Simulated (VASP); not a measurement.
# HfS (P-6m2) in VASP: equation of state, part 2 of 2

VASP 6.6.1. Earlier steps stand in the parts before.

### 5 Equation of state, PBE, 17.36 Å³/atom (volume scaled by 1.02)

Input file INCAR:

```
SYSTEM = HfS
PREC = Accurate
ENCUT = 520
EDIFF = 1E-7
ISMEAR = -1
SIGMA = 0.05
LREAL = .FALSE.
LASPH = .TRUE.
NELM = 80
ALGO = Normal
ISIF = 2
LWAVE = .FALSE.
LCHARG = .FALSE.
GGA = PE
NBANDS = 15
```

Input file KPOINTS:

```
Automatic mesh
0
G
  9 9 8
  0 0 0
```

Input file POSCAR:

```
HfS
1.0
    3.4076151665      0.0000000000      0.0000000000
   -1.7038075832      2.9510813005      0.0000000000
    0.0000000000      0.0000000000      3.4519467938
Hf S
1 1
Direct
    0.0000000000      0.0000000000      0.0000000000
    0.6666666667      0.3333333333      0.5000000000
```

Potentials or basis: VASP PAW PBE potentials, release 64 (Hf_pv, S).

The run is started by

```
cat potpaw_PBE.64/Hf_pv/POTCAR potpaw_PBE.64/S/POTCAR > POTCAR
mpirun -np 1 vasp_std > vasp.out
```

OUTCAR:

```text
SYSTEM = HfS
   PREC = Accurate
   ENCUT = 520
   EDIFF = 1E-7
   ISMEAR = -1
   LREAL = .FALSE.
   LASPH = .TRUE.
   NELM = 80
   ISIF = 2
   GGA = PE

 ion  position               nearest neighbor table
   1  0.000  0.000  0.000-   2 2.62   2 2.62   2 2.62   2 2.62   2 2.62   2 2.62
   2  0.667  0.333  0.500-   1 2.62   1 2.62   1 2.62   1 2.62   1 2.62   1 2.62

  LATTYP: Found a hexagonal cell.
 ALAT       =     3.4076151665
 C/A-ratio  =     1.0130095757

  Lattice vectors:

 A1 = (   3.4076151665,   0.0000000000,   0.0000000000)
 A2 = (  -1.7038075832,   2.9510813005,   0.0000000000)
 A3 = (   0.0000000000,   0.0000000000,   3.4519467938)

Analysis of symmetry for initial positions (statically):
=====================================================================
 Subroutine PRICEL returns:
 Original cell was already a primitive cell.

 Routine SETGRP: Setting up the symmetry group for a
 hexagonal supercell.

 Subroutine GETGRP returns: Found 12 space group operations
 (whereof 12 operations were pure point group operations)
 out of a pool of 24 trial point group operations.

The static configuration has the point symmetry D_3h.

Analysis of symmetry for dynamics (positions and initial velocities):
=====================================================================
 Subroutine PRICEL returns:
 Original cell was already a primitive cell.

 Routine SETGRP: Setting up the symmetry group for a
 hexagonal supercell.

 Subroutine GETGRP returns: Found 12 space group operations
 (whereof 12 operations were pure point group operations)
 out of a pool of 24 trial point group operations.

The dynamic configuration has the point symmetry D_3h.

 Subroutine INISYM returns: Found 12 space group operations
 (whereof 12 operations are pure point group operations),
 and found     1 'primitive' translations

----------------------------------------------------------------------------------------

                                     Primitive cell

  volume of cell :      34.7133

  direct lattice vectors                    reciprocal lattice vectors
     3.407615166  0.000000000  0.000000000     0.293460368  0.169429422  0.000000000
    -1.703807583  2.951081300  0.000000000     0.000000000  0.338858845  0.000000000
     0.000000000  0.000000000  3.451946794     0.000000000  0.000000000  0.289691603

  length of vectors
     3.407615166  3.407615166  3.451946794     0.338858845  0.338858845  0.289691603

  position of ions in fractional coordinates (direct lattice)
     0.000000000  0.000000000  0.000000000
     0.666666667  0.333333333  0.500000000

  ion indices of the primitive-cell ions
   primitive index   ion index
                 1           1
                 2           2

----------------------------------------------------------------------------------------

 KPOINTS: Automatic mesh

Automatic generation of k-mesh.
 Grid dimensions read from file:
 generate k-points for:    9    9    8

 Generating k-lattice:

  Cartesian coordinates                     Fractional coordinates (reciprocal lattice)
     0.032606708  0.018825491  0.000000000     0.111111111  0.000000000  0.000000000
     0.000000000  0.037650983  0.000000000     0.000000000  0.111111111  0.000000000
[... 68 lines left out ...]
   total plane-waves  NPLWV =  21952
   dimension x,y,z NGX =    28 NGY =   28 NGZ =   28
   dimension x,y,z NGXF=    56 NGYF=   56 NGZF=   56
   ions per type =               1   1
   NGX,Y,Z   is equivalent  to a cutoff of  13.66, 13.66, 13.48 a.u.
   NGXF,Y,Z  is equivalent  to a cutoff of  27.32, 27.32, 26.97 a.u.
 SYSTEM =  HfS
   PREC   = accura    normal or accurate (medium, high low for compatibility)
   ISTART =      0    job   : 0-new  1-cont  2-samecut
   ICHARG =      2    charge: 1-file 2-atom 10-const
   ISPIN  =      1    spin polarized calculation?
   LNONCOLLINEAR =      F non collinear calculations
   LSORBIT =      F    spin-orbit coupling
   LASPH  =      T    aspherical Exc in radial PAW
   ENCUT  =  520.0 eV  38.22 Ry    6.18 a.u.   6.34  6.34  6.42*2*pi/ulx,y,z
   NELM   =     80;   NELMIN=  2; NELMDL= -5     # of ELM steps
   EDIFF  = 0.1E-06   stopping-criterion for ELM
   LREAL  =      F    real-space projection
   EDIFFG = 0.1E-05   stopping-criterion for IOM
   NSW    =      0    number of steps for IOM
   IBRION =     -1    ionic relax: 0-MD 1-quasi-New 2-CG
   NFREE  =      0    steps in history (QN), initial steepest desc. (CG)
   ISIF   =      2    stress and relaxation
   ISYM   =      2    0-nonsym 1-usesym 2-fastsym
   POTIM  = 0.5000    time-step for ionic-motion
   TEBEG  =    0.0;   TEEND  =   0.0 temperature during run
   PSTRESS=    0.0 pullay stress
   NELECT =      16.0000    total number of electrons
   NUPDOWN=      -1.0000    fix difference up-down
   EMIN   =  10.00;   EMAX   =-10.00  energy-range for DOS
   EFERMI =   0.00;   METHOD = LEGACY
   ISMEAR =    -1;   SIGMA  =   0.05  broadening in eV -4-tet -1-fermi 0-gaus
   EFERMI_NEDOS =   21; number of points for ismear=-14 and -15
   IALGO  =     38    algorithm
   IMIX   =      4    mixing-type and parameters
     AMIX     =   0.40;   BMIX     =  1.00
     AMIX_MAG =   1.60;   BMIX_MAG =  1.00
  volume/ion in A,a.u.               =      17.36       117.13
  Fermi-wavevector in a.u.,A,eV,Ry     =   1.264589  2.389728 21.758253  1.599186
  Thomas-Fermi vector in A             =   2.397887
   LORBIT       =      0    0 simple, 1 ext, 2 COOP (PROOUT), +10 PAW based schemes
   GGA     = PE    functional components
   LHFCALC =     F    Hartree Fock is set to
   AEXX    =    0.0000 exact exchange contribution
   IVDW    =     0    specifies the selected vdW correction
   LEPSILON=     F    determine dielectric tensor
   LRPA    =     F    only Hartree local field effects (RPA)
 non-spin polarized calculation
  energy-cutoff  :      520.00
  volume of cell :       34.71
 maximum number of plane-waves:       960
 NGX is ok and might be reduce to    28
   NGX = 13   NGY = 13   NGZ = 13

 number of electron      16.0000003 magnetization

 Free energy of the ion-electron system (eV)
  ---------------------------------------------------
  ext. energy  EPLUGINS =         0.00000000
  ---------------------------------------------------
  free energy    TOTEN  =       -17.06559466 eV

  energy without entropy =      -17.06454258  energy(sigma->0) =      -17.06506862

 E-fermi :   7.9116     XC(G=0): -11.5462

 val. band max:        7.9024020347   @ k =   0.3333   0.3333   0.0000
 cond. band min:       8.1299992215   @ k =   0.1111  -0.0000   0.3750
 fundamental gap:      0.2275971869
 Fermi energy:         7.9116309844

 k-point     1 :       0.0000    0.0000    0.0000
  band No.  band energies     occupation
      1     -23.5985      2.00000
      2     -23.3429      2.00000
      3     -23.3429      2.00000
      4      -8.3652      2.00000
      5       3.8554      2.00000
      6       3.8554      2.00000
      7       4.0108      2.00000
      8       4.8134      2.00000
      9       9.2777      0.00000
     10      10.3824      0.00000
     11      10.3824      0.00000
     12      10.7370      0.00000
     13      10.7370      0.00000
     14      15.4344      0.00000
[... 689 lines left out ...]
      2     -23.5744      2.00000
      3     -23.3827      2.00000
      4      -6.7610      2.00000
      5       0.6974      2.00000
      6       1.9052      2.00000
      7       3.1677      2.00000
      8       6.5150      2.00000
      9       9.6618      0.00000
     10      10.0301      0.00000
     11      11.6123      0.00000
     12      12.8662      0.00000
     13      13.7088      0.00000
     14      16.0632      0.00000
     15      17.4727      0.00000

 [... further k-points ...]

------------------------ aborting loop because EDIFF is reached ----------------------------------------

  FORCE on cell =-STRESS in cart. coord.  units (eV):
  Direction    XX          YY          ZZ          XY          YZ          ZX
  --------------------------------------------------------------------------------------
  -------------------------------------------------------------------------------------
  Total       -0.3412547     -0.3412547     -0.3031739     -0.0000000      0.0000000      0.0000000
  in kB      -15.7504655    -15.7504655    -13.9928646     -0.0000000      0.0000000      0.0000000
  external PRESSURE =     -15.1645985 kB  Pullay stress =       0.0000000 kB

 VOLUME and BASIS-vectors are now :
 -----------------------------------------------------------------------------
  energy-cutoff  :      520.00
  volume of cell :       34.71
      direct lattice vectors                 reciprocal lattice vectors
     3.407615166  0.000000000  0.000000000     0.293460368  0.169429422  0.000000000
    -1.703807583  2.951081300  0.000000000     0.000000000  0.338858845  0.000000000
     0.000000000  0.000000000  3.451946794     0.000000000  0.000000000  0.289691603

 POSITION                                       TOTAL-FORCE (eV/Angst)
 -----------------------------------------------------------------------------------
      0.00000      0.00000      0.00000        -0.000000     -0.000000      0.000000
      1.70381      0.98369      1.72597         0.000000      0.000000      0.000000
 -----------------------------------------------------------------------------------
    total drift:                               -0.000000      0.000000      0.000000

  FREE ENERGIE OF THE ION-ELECTRON SYSTEM (eV)
  ---------------------------------------------------
  free  energy   TOTEN  =       -17.0655946553 eV

  energy  without entropy=      -17.0645425760  energy(sigma->0) =      -17.06506862
```

stdout:

```text
POSCAR found type information on POSCAR HfS
 POSCAR found :  2 types and       2 ions
 scaLAPACK will be used
 LDA part: xc-table for (Slater+PW92), standard interpolation
 POSCAR, INCAR and KPOINTS ok, starting setup
 FFT: planning ... GRIDC
 FFT: planning ... GRID_SOFT
 FFT: planning ... GRID
 WAVECAR not read
 entering main loop
```

Run time: 17 s. Hardware: 1 thread of AMD EPYC 9R45 (Zen 5), shared host; peak memory 0.14 GiB.

What came out:

```
Free energy            : -17.0656 eV
Pressure               : -1.5 GPa
Band gap on the k mesh : none (metal or under the smearing width)
```

### 6 Equation of state, PBE, 17.70 Å³/atom (volume scaled by 1.04)

INCAR: that of step 5 with these lines changed.

```diff
@@ -8,3 +8,3 @@
 LASPH = .TRUE.
-NELM = 80
+NELM = 60
 ALGO = Normal
```

KPOINTS is that of step 5.

Input file POSCAR:

```
HfS
1.0
    3.4297431577      0.0000000000      0.0000000000
   -1.7148715789      2.9702447030      0.0000000000
    0.0000000000      0.0000000000      3.4743626608
Hf S
1 1
Direct
    0.0000000000      0.0000000000      0.0000000000
    0.6666666667      0.3333333333      0.5000000000
```

Potentials or basis: VASP PAW PBE potentials, release 64 (Hf_pv, S).

The run is started by

```
cat potpaw_PBE.64/Hf_pv/POTCAR potpaw_PBE.64/S/POTCAR > POTCAR
mpirun -np 1 vasp_std > vasp.out
```

It took 21 s on 1 thread of AMD EPYC 9R45 (Zen 5), shared host; peak memory 0.14 GiB.

The run converged. Its results:

| Quantity | Value |
| --- | --- |
| Free energy | -17.0534 eV |
| Pressure | -4.3 GPa |
| Band gap on the k mesh | none (metal or under the smearing width) |

### 7 Equation of state, PBE, 18.04 Å³/atom (volume scaled by 1.06)

Input file INCAR:

```
PREC = Accurate
ENCUT = 520
EDIFF = 1E-7
ISMEAR = -1
SIGMA = 0.05
LREAL = F
LASPH = T
NELM = 80
ALGO = Normal
ISIF = 2
LWAVE = F
LCHARG = F
GGA = PE
NBANDS = 15
```

Input file KPOINTS:

```
regular mesh
0
Gamma
  9 9 8
```

Input file POSCAR:

```
HfS
1.0
    3.4515892445      0.0000000000      0.0000000000
   -1.7257946223      2.9891639692      0.0000000000
    0.0000000000      0.0000000000      3.4964929559
Hf S
1 1
Direct
    0.0000000000      0.0000000000      0.0000000000
    0.6666666667      0.3333333333      0.5000000000
```

The run is started by

```
cat potpaw_PBE.64/Hf_pv/POTCAR potpaw_PBE.64/S/POTCAR > POTCAR
mpirun -np 1 vasp_std > vasp.out
```

Wall time 21 s (1 thread of AMD EPYC 9R45 (Zen 5), shared host); peak memory 0.14 GiB.

The run converged. Its results:

| Property | Result |
| --- | --- |
| Free energy | -17.0301 eV |
| Pressure | -6.7 GPa |
| Band gap on the k mesh | none (metal or under the smearing width) |

### 8 Equation of state, PBE

Potentials or basis: VASP PAW PBE potentials, release 64 (Hf_pv, S).

This step only gathers the single runs of the series.

What came out:

```
Equilibrium volume                        : 17.19 Å³/atom
Bulk modulus at fixed shape and positions : 154 GPa
Pressure derivative of the bulk modulus   : 4.4
```

Energy against volume, from the lowest point:
```
volume (Å³/atom)  energy (meV/atom)
          15.995              44.53
          16.336              21.50
          16.676               6.96
          17.016               0.05
          17.357               0.00
          17.697               6.11
          18.037              17.74
```

Caveat: the cell was scaled at fixed shape and fractional positions, which overstates the stiffness of a crystal with free parameters, most of all of layers and chains. The run has no spin-orbit coupling, so splittings on Hf are missing.
